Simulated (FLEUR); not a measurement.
# FeSi2 (Linzhiite) (P4/mmm) in FLEUR: notebook

One crystal, FeSi2 (Linzhiite), is run at these levels: r2SCAN; tasks: band structure, equation of state.

Everything below comes from runs of FLEUR MaX-R8.1 (later development tree). Logs are shortened: lines on timing, memory, paths and dates and some standing lists are left out, and cuts for length are marked.

**1. The crystal as given**

Symmetry: P4/mmm, No. 123, tetragonal system. The conventional cell has a = 2.684 Å, b = 2.684 Å, c = 5.128 Å, α = 90.00°, β = 90.00°, γ = 90.00°. Fe (site symmetry 4/mmm) is surrounded by 8 Si at 2.35 Å and 4 Fe at 2.68 Å. Si (site symmetry 4mm) is surrounded by 4 Fe at 2.35 Å and 5 Si at 2.36 to 2.68 Å.

**2. Band structure, r2SCAN, collinear spin, ferromagnetic start**

File inp.xml:

```xml
<?xml version="1.0" encoding="UTF-8" standalone="no"?>
<fleurInput fleurInputVersion="0.39">
   <comment>
      FeSi2                                                                                               
   </comment>
   <calculationSetup>
      <cutoffs Kmax="5.08" Gmax="15.7" GmaxXC="15.7" numbands="0"/>
      <scfLoop itmax="80" minDistance="0.0001" maxIterBroyd="30" imix="Anderson" alpha="0.05" precondParam="0.0" spinf="2.0" sdNocoIR="T"/>
      <coreElectrons ctail="F" frcor="F" kcrel="0" coretail_lmax="0"/>
      <xcFunctional name="LibXC" relativisticCorrections="F">
         <LibXCName exchange="mgga_x_r2scan" correlation="mgga_c_r2scan"/>
         <AuxGGA exchange="117" correlation="130"/>
      </xcFunctional>
      <magnetism jspins="2"/>
      <soc l_soc="F" theta="0.0" phi="0.0" spav="F"/>
      <expertModes spex="0" secvar="F"/>
      <geometryOptimization l_f="F" forcealpha="1.0" forcemix="BFGS" epsdisp="0.00001" epsforce="0.00001"/>
      <ldaU l_linMix="F" mixParam="0.05" spinf="1.0"/>
   </calculationSetup>
   <cell>
      <bzIntegration valenceElectrons="40.0" mode="hist" fermiSmearingEnergy="0.00183747">
         <kPointListSelection listName="default-1"/>
         <!-- k-points included here -->
         <xi:include xmlns:xi="http://www.w3.org/2001/XInclude" href="kpts.xml"> </xi:include>
      </bzIntegration>
      <!-- symmetry operations included here -->
[... 35 lines left out ...]
         <energyParameters s="3" p="3" d="3" f="4"/>
         <lo type="SCLO" l="0" n="2" eDeriv="0"/>
         <lo type="SCLO" l="1" n="2" eDeriv="0"/>
         <lo type="SCLO" l="2" n="3" eDeriv="2"/>
         <lo type="SCLO" l="3" n="4" eDeriv="2"/>
      </species>
   </atomSpecies>
   <atomGroups>
      <atomGroup species="Iron (Fe) 3.000">
         <relPos label="                   1">.0000000000 .0000000000 .0000000000</relPos>
         <force calculate="T" relaxXYZ="TTT"/>
      </atomGroup>
      <atomGroup species="Silicon (Si)">
         <relPos label="                   2">1.000/2.000 1.000/2.000 -.2700000000</relPos>
         <relPos label="                   3">1.000/2.000 1.000/2.000 .2700000000</relPos>
         <force calculate="T" relaxXYZ="TTT"/>
      </atomGroup>
   </atomGroups>
   <output dos="F" band="F" slice="F">
      <checks vchk="F" cdinf="F"/>
      <bandDOS minEnergy="-.5*Htr" maxEnergy="0.5*Htr" sigma="0.015" storeEVData="T"/>
      <vacuumDOS vacdos="F" integ="F" star="F" nstars="0" locx1="0.0" locy1="0.0" locx2="0.0" locy2="0.0" nstm="0" tworkf="0.0"/>
      <unfoldingBand unfoldBand="F" supercellX="1" supercellY="1" supercellZ="1"/>
      <plotting iplot="0" polar="F">
         <plot TwoD="T" vec1="  1.0  0.0  0.0" vec2="  0.0  1.0  0.0" vec3="  0.0  0.0  1.0" zero="  0.0  0.0  0.0" file="plot"/>
      </plotting>
      <chargeDensitySlicing numkpt="0" minEigenval="0.0" maxEigenval="0.0" nnne="0" pallst="F"/>
      <specialOutput eonly="F"/>
      <moessbauerParams electricFieldGradient="T" isomerShift="T" coreHyperfine="T" valenceHyperfine="T"/>
      <magneticCircularDichroism mcd="F" energyLo="-10.0" energyUp="0.0"/>
   </output>
  <!-- We include the file relax.xml here to enable relaxations (see documentation) -->
  <xi:include xmlns:xi="http://www.w3.org/2001/XInclude" href="relax.xml"> <xi:fallback/> </xi:include>
</fleurInput>
```

File crystal.txt:

```
FeSi2
&input cartesian=F /
2.6840000000  0.0000000000  0.0000000000
0.0000000000  2.6840000000  0.0000000000
0.0000000000  0.0000000000  5.1280000000
1.8897261246
1.0 1.0 1.0

3
26 0.0000000000  0.0000000000  0.0000000000 : 3.000
14 0.5000000000  0.5000000000  0.7300000000
14 0.5000000000  0.5000000000  0.2700000000

&kpt div1=10 div2=10 div3=5 gamma=T /
```

File inp.xml (bands):

```
<?xml version="1.0" encoding="UTF-8" standalone="no"?>
<fleurInput fleurInputVersion="0.39">
   <comment>
      FeSi2                                                                                               
   </comment>
   <calculationSetup>
      <cutoffs Kmax="5.08" Gmax="15.7" GmaxXC="15.7" numbands="0"/>
      <scfLoop itmax="80" minDistance="0.0001" maxIterBroyd="30" imix="Anderson" alpha="0.05" precondParam="0.0" spinf="2.0" sdNocoIR="T"/>
      <coreElectrons ctail="F" frcor="F" kcrel="0" coretail_lmax="0"/>
      <xcFunctional name="LibXC" relativisticCorrections="F">
         <LibXCName exchange="mgga_x_r2scan" correlation="mgga_c_r2scan"/>
         <AuxGGA exchange="117" correlation="130"/>
      </xcFunctional>
      <magnetism jspins="2"/>
      <soc l_soc="F" theta="0.0" phi="0.0" spav="F"/>
      <expertModes spex="0" secvar="F"/>
      <geometryOptimization l_f="F" forcealpha="1.0" forcemix="BFGS" epsdisp="0.00001" epsforce="0.00001"/>
      <ldaU l_linMix="F" mixParam="0.05" spinf="1.0"/>
   </calculationSetup>
   <cell>
      <bzIntegration valenceElectrons="40.0" mode="hist" fermiSmearingEnergy="0.00183747">
         <kPointListSelection listName="path-1"/>
         <!-- k-points included here -->
         <xi:include xmlns:xi="http://www.w3.org/2001/XInclude" href="kpts.xml"> </xi:include>
      </bzIntegration>
      <!-- symmetry operations included here -->
[... 36 lines left out ...]
         <lo type="SCLO" l="0" n="2" eDeriv="0"/>
         <lo type="SCLO" l="1" n="2" eDeriv="0"/>
         <lo type="SCLO" l="2" n="3" eDeriv="2"/>
         <lo type="SCLO" l="3" n="4" eDeriv="2"/>
      </species>
   </atomSpecies>
   <atomGroups>
      <atomGroup species="Iron (Fe) 3.000">
         <relPos label="                   1">.0000000000 .0000000000 .0000000000</relPos>
         <force calculate="T" relaxXYZ="TTT"/>
      </atomGroup>
      <atomGroup species="Silicon (Si)">
         <relPos label="                   2">1.000/2.000 1.000/2.000 -.2700000000</relPos>
         <relPos label="                   3">1.000/2.000 1.000/2.000 .2700000000</relPos>
         <force calculate="T" relaxXYZ="TTT"/>
      </atomGroup>
   </atomGroups>
   <output dos="F" band="T" slice="F">
      <checks vchk="F" cdinf="F"/>
      <bandDOS minEnergy="-.5*Htr" maxEnergy="0.5*Htr" sigma="0.015" storeEVData="T"/>
      <vacuumDOS vacdos="F" integ="F" star="F" nstars="0" locx1="0.0" locy1="0.0" locx2="0.0" locy2="0.0" nstm="0" tworkf="0.0"/>
      <unfoldingBand unfoldBand="F" supercellX="1" supercellY="1" supercellZ="1"/>
      <plotting iplot="0" polar="F">
         <plot TwoD="T" vec1="  1.0  0.0  0.0" vec2="  0.0  1.0  0.0" vec3="  0.0  0.0  1.0" zero="  0.0  0.0  0.0" file="plot"/>
      </plotting>
      <chargeDensitySlicing numkpt="0" minEigenval="0.0" maxEigenval="0.0" nnne="0" pallst="F"/>
      <specialOutput eonly="F"/>
      <moessbauerParams electricFieldGradient="T" isomerShift="T" coreHyperfine="T" valenceHyperfine="T"/>
      <magneticCircularDichroism mcd="F" energyLo="-10.0" energyUp="0.0"/>
   </output>
  <!-- We include the file relax.xml here to enable relaxations (see documentation) -->
  <xi:include xmlns:xi="http://www.w3.org/2001/XInclude" href="relax.xml"> <xi:fallback/> </xi:include>
</fleurInput>
```

Potentials or basis: all-electron, FLAPW.

The run is started by

```bash
$ inpgen -f crystal.txt -profile fastHighL
$ # inp.xml edited to the form shown
$ fleur_MPI
$ fleur_MPI   # second run, on inp.xml (bands)
```

The log of the run:

```text
Welcome to FLEUR        (www.flapw.de)
      MaX-Release 8.1          (www.max-centre.eu)
 func_ids         498         497         498         497
 MetaGGA potential functional detected - V_tau will be computed
 Auxiliary Potential for radial basis: exchange=         117  correlation=         130
The functional 'Re-regularized SCAN exchange by Furness et al' is an exchange functional, it belongs to the 'MGGA' family and is defined in the reference(s):
[1] J. W. Furness, A. D. Kaplan, J. Ning, J. P. Perdew, and J. Sun.,  J. Phys. Chem. Lett. 11, 8208-8215 (2020)
[2] J. W. Furness, A. D. Kaplan, J. Ning, J. P. Perdew, and J. Sun.,  J. Phys. Chem. Lett. 11, 9248-9248 (2020)
The functional 'Re-regularized SCAN correlation by Furness et al' is a correlation functional, it belongs to the 'MGGA' family and is defined in the reference(s):
[1] J. W. Furness, A. D. Kaplan, J. Ning, J. P. Perdew, and J. Sun.,  J. Phys. Chem. Lett. 11, 8208-8215 (2020)
[2] J. W. Furness, A. D. Kaplan, J. Ning, J. P. Perdew, and J. Sun.,  J. Phys. Chem. Lett. 11, 9248-9248 (2020)
 Using same functional for VXC and EXC

 ========== k-point set info ==========
 Selected k-point list: default-1
 k-point list type: mesh
 10 x 10 x 5
 Number of k points: 63

 ------------Calculation Setup---------------------------
 Number of MPI-tasks      :            1
 Number of PE/node        :            1
 Number of OMP-threads    :            1
 Most efficient MPI parallelization for:
           1           3           7           9          21          63
 Additional eigenvalue parallelization possible
 Number of basis functions:          669
 Approximate size of matrices (H+S) per k-point:         0.007 GB
 --------------------------------------------------------
The functional 'Hammer, Hansen, and Norskov' is an exchange functional, it belongs to the 'GGA' family and is defined in the reference(s):
[1] B. Hammer, L. B. Hansen, and J. K. Nørskov.,  Phys. Rev. B 59, 7413 (1999)
The functional 'Perdew, Burke & Ernzerhof' is a correlation functional, it belongs to the 'GGA' family and is defined in the reference(s):
[1] J. P. Perdew, K. Burke, and M. Ernzerhof.,  Phys. Rev. Lett. 77, 3865 (1996)
[2] J. P. Perdew, K. Burke, and M. Ernzerhof.,  Phys. Rev. Lett. 78, 1396 (1997)
 Using same functional for VXC and EXC
 Using auxiliary GGA potential for the first iteration of MetaGGA calculation.
 Reset of history
 Reset of history
 Iteration:     1   Distance:      32.98256775 me/bohr^3
The functional 'Hammer, Hansen, and Norskov' is an exchange functional, it belongs to the 'GGA' family and is defined in the reference(s):
[1] B. Hammer, L. B. Hansen, and J. K. Nørskov.,  Phys. Rev. B 59, 7413 (1999)
The functional 'Perdew, Burke & Ernzerhof' is a correlation functional, it belongs to the 'GGA' family and is defined in the reference(s):
[1] J. P. Perdew, K. Burke, and M. Ernzerhof.,  Phys. Rev. Lett. 77, 3865 (1996)
[2] J. P. Perdew, K. Burke, and M. Ernzerhof.,  Phys. Rev. Lett. 78, 1396 (1997)
 Using same functional for VXC and EXC
 Iteration:     2   Distance:      24.01061810 me/bohr^3
The functional 'Hammer, Hansen, and Norskov' is an exchange functional, it belongs to the 'GGA' family and is defined in the reference(s):
[1] B. Hammer, L. B. Hansen, and J. K. Nørskov.,  Phys. Rev. B 59, 7413 (1999)
The functional 'Perdew, Burke & Ernzerhof' is a correlation functional, it belongs to the 'GGA' family and is defined in the reference(s):
[1] J. P. Perdew, K. Burke, and M. Ernzerhof.,  Phys. Rev. Lett. 77, 3865 (1996)
[2] J. P. Perdew, K. Burke, and M. Ernzerhof.,  Phys. Rev. Lett. 78, 1396 (1997)
 Using same functional for VXC and EXC
 Iteration:     3   Distance:      21.56561689 me/bohr^3
The functional 'Hammer, Hansen, and Norskov' is an exchange functional, it belongs to the 'GGA' family and is defined in the reference(s):
[1] B. Hammer, L. B. Hansen, and J. K. Nørskov.,  Phys. Rev. B 59, 7413 (1999)
The functional 'Perdew, Burke & Ernzerhof' is a correlation functional, it belongs to the 'GGA' family and is defined in the reference(s):
[1] J. P. Perdew, K. Burke, and M. Ernzerhof.,  Phys. Rev. Lett. 77, 3865 (1996)
[2] J. P. Perdew, K. Burke, and M. Ernzerhof.,  Phys. Rev. Lett. 78, 1396 (1997)
 Using same functional for VXC and EXC
 Iteration:     4   Distance:      17.61255711 me/bohr^3
The functional 'Hammer, Hansen, and Norskov' is an exchange functional, it belongs to the 'GGA' family and is defined in the reference(s):
[1] B. Hammer, L. B. Hansen, and J. K. Nørskov.,  Phys. Rev. B 59, 7413 (1999)
The functional 'Perdew, Burke & Ernzerhof' is a correlation functional, it belongs to the 'GGA' family and is defined in the reference(s):
[1] J. P. Perdew, K. Burke, and M. Ernzerhof.,  Phys. Rev. Lett. 77, 3865 (1996)
[2] J. P. Perdew, K. Burke, and M. Ernzerhof.,  Phys. Rev. Lett. 78, 1396 (1997)
 Using same functional for VXC and EXC
 Iteration:     5   Distance:       5.62079030 me/bohr^3
The functional 'Hammer, Hansen, and Norskov' is an exchange functional, it belongs to the 'GGA' family and is defined in the reference(s):
[1] B. Hammer, L. B. Hansen, and J. K. Nørskov.,  Phys. Rev. B 59, 7413 (1999)
The functional 'Perdew, Burke & Ernzerhof' is a correlation functional, it belongs to the 'GGA' family and is defined in the reference(s):
[1] J. P. Perdew, K. Burke, and M. Ernzerhof.,  Phys. Rev. Lett. 77, 3865 (1996)
[2] J. P. Perdew, K. Burke, and M. Ernzerhof.,  Phys. Rev. Lett. 78, 1396 (1997)
 Using same functional for VXC and EXC
 Iteration:     6   Distance:       5.62703990 me/bohr^3
The functional 'Hammer, Hansen, and Norskov' is an exchange functional, it belongs to the 'GGA' family and is defined in the reference(s):
[1] B. Hammer, L. B. Hansen, and J. K. Nørskov.,  Phys. Rev. B 59, 7413 (1999)
The functional 'Perdew, Burke & Ernzerhof' is a correlation functional, it belongs to the 'GGA' family and is defined in the reference(s):
[1] J. P. Perdew, K. Burke, and M. Ernzerhof.,  Phys. Rev. Lett. 77, 3865 (1996)
[2] J. P. Perdew, K. Burke, and M. Ernzerhof.,  Phys. Rev. Lett. 78, 1396 (1997)
 Using same functional for VXC and EXC
[... 264 lines left out ...]
[2] J. P. Perdew, K. Burke, and M. Ernzerhof.,  Phys. Rev. Lett. 78, 1396 (1997)
 Using same functional for VXC and EXC
 Iteration:    45   Distance:       0.00162087 me/bohr^3
The functional 'Hammer, Hansen, and Norskov' is an exchange functional, it belongs to the 'GGA' family and is defined in the reference(s):
[1] B. Hammer, L. B. Hansen, and J. K. Nørskov.,  Phys. Rev. B 59, 7413 (1999)
The functional 'Perdew, Burke & Ernzerhof' is a correlation functional, it belongs to the 'GGA' family and is defined in the reference(s):
[1] J. P. Perdew, K. Burke, and M. Ernzerhof.,  Phys. Rev. Lett. 77, 3865 (1996)
[2] J. P. Perdew, K. Burke, and M. Ernzerhof.,  Phys. Rev. Lett. 78, 1396 (1997)
 Using same functional for VXC and EXC
 Iteration:    46   Distance:       0.00088784 me/bohr^3
The functional 'Hammer, Hansen, and Norskov' is an exchange functional, it belongs to the 'GGA' family and is defined in the reference(s):
[1] B. Hammer, L. B. Hansen, and J. K. Nørskov.,  Phys. Rev. B 59, 7413 (1999)
The functional 'Perdew, Burke & Ernzerhof' is a correlation functional, it belongs to the 'GGA' family and is defined in the reference(s):
[1] J. P. Perdew, K. Burke, and M. Ernzerhof.,  Phys. Rev. Lett. 77, 3865 (1996)
[2] J. P. Perdew, K. Burke, and M. Ernzerhof.,  Phys. Rev. Lett. 78, 1396 (1997)
 Using same functional for VXC and EXC
 Iteration:    47   Distance:       0.00015426 me/bohr^3
The functional 'Hammer, Hansen, and Norskov' is an exchange functional, it belongs to the 'GGA' family and is defined in the reference(s):
[1] B. Hammer, L. B. Hansen, and J. K. Nørskov.,  Phys. Rev. B 59, 7413 (1999)
The functional 'Perdew, Burke & Ernzerhof' is a correlation functional, it belongs to the 'GGA' family and is defined in the reference(s):
[1] J. P. Perdew, K. Burke, and M. Ernzerhof.,  Phys. Rev. Lett. 77, 3865 (1996)
[2] J. P. Perdew, K. Burke, and M. Ernzerhof.,  Phys. Rev. Lett. 78, 1396 (1997)
 Using same functional for VXC and EXC
 Iteration:    48   Distance:       0.00018023 me/bohr^3
The functional 'Hammer, Hansen, and Norskov' is an exchange functional, it belongs to the 'GGA' family and is defined in the reference(s):
[1] B. Hammer, L. B. Hansen, and J. K. Nørskov.,  Phys. Rev. B 59, 7413 (1999)
The functional 'Perdew, Burke & Ernzerhof' is a correlation functional, it belongs to the 'GGA' family and is defined in the reference(s):
[1] J. P. Perdew, K. Burke, and M. Ernzerhof.,  Phys. Rev. Lett. 77, 3865 (1996)
[2] J. P. Perdew, K. Burke, and M. Ernzerhof.,  Phys. Rev. Lett. 78, 1396 (1997)
 Using same functional for VXC and EXC
 Iteration:    49   Distance:       0.00004924 me/bohr^3

 ********************************************************************
 Run finished successfully
 Stop message:
   all done
 ********************************************************************
```

It took 13 min on 1 thread of Arm Neoverse V2, shared host; peak memory 0.18 GiB.

What came out:

| Item | Value |
| --- | --- |
| Free energy | -50430.2233 eV |
| Band gap along the path | none (metal or under the smearing width) |
| Net moment | 0.16 μB per cell |
| Site moments | Fe +0.20; Si -0.01 μB |
| Valence electrons inside the program's atomic spheres | Fe 14.99; Si 9.58 (radii Fe 2.18, Si 1.93 bohr) |

Levels at the corners of the path, in eV from the Fermi level:
Spin up:
```tsv
point	band 17	band 18	band 19	band 20	band 21	band 22	band 23	band 24
Γ	-1.85	-1.72	-1.72	-0.93	4.81	4.81	6.82	7.44
X	-4.19	-3.39	-2.40	-1.30	0.01	1.47	2.38	8.14
M	-4.81	-3.50	-2.44	0.00	0.79	2.73	3.08	3.08
Γ	-1.85	-1.72	-1.72	-0.93	4.81	4.81	6.82	7.44
Z	-2.56	-1.77	-1.77	-0.92	2.49	5.97	5.97	6.61
R	-3.44	-2.66	-2.40	-1.31	0.47	2.37	5.06	5.22
A	-3.65	-3.65	-2.01	0.00	0.35	0.35	1.31	2.95
Z	-2.56	-1.77	-1.77	-0.92	2.49	5.97	5.97	6.61
X	-4.19	-3.39	-2.40	-1.30	0.01	1.47	2.38	8.14
R	-3.44	-2.66	-2.40	-1.31	0.47	2.37	5.06	5.22
M	-4.81	-3.50	-2.44	0.00	0.79	2.73	3.08	3.08
A	-3.65	-3.65	-2.01	0.00	0.35	0.35	1.31	2.95
```
Spin down:
```csv
point,band 17,band 18,band 19,band 20,band 21,band 22,band 23,band 24
Γ,-1.62,-1.59,-1.59,-0.86,4.79,4.79,6.81,7.58
X,-4.23,-3.10,-2.36,-1.15,0.43,1.59,2.67,8.11
M,-4.82,-3.50,-2.29,0.74,0.76,2.88,3.10,3.10
Γ,-1.62,-1.59,-1.59,-0.86,4.79,4.79,6.81,7.58
Z,-2.58,-1.64,-1.64,-0.86,2.69,5.94,5.94,6.64
R,-3.38,-2.36,-2.34,-1.16,1.02,2.37,5.12,5.23
A,-3.69,-3.69,-1.80,0.47,0.47,0.74,1.25,3.00
Z,-2.58,-1.64,-1.64,-0.86,2.69,5.94,5.94,6.64
X,-4.23,-3.10,-2.36,-1.15,0.43,1.59,2.67,8.11
R,-3.38,-2.36,-2.34,-1.16,1.02,2.37,5.12,5.23
M,-4.82,-3.50,-2.29,0.74,0.76,2.88,3.10,3.10
A,-3.69,-3.69,-1.80,0.47,0.47,0.74,1.25,3.00
```

Core levels (eV from the Fermi level):
| atom | levels |
| --- | --- |
| 1 Fe | 1s1/2 -6991.5, 2s1/2 -812.8, 2p1/2 -699.7, 2p3/2 -687.2 |
| 2 Si | 1s1/2 -1781.2 |
| 3 Si | 1s1/2 -1781.2 |

Caveat: the meta-GGA is that of a development version, with a GGA for the radial functions and cores and without core tails.

(Continued in part 2 of 2.)
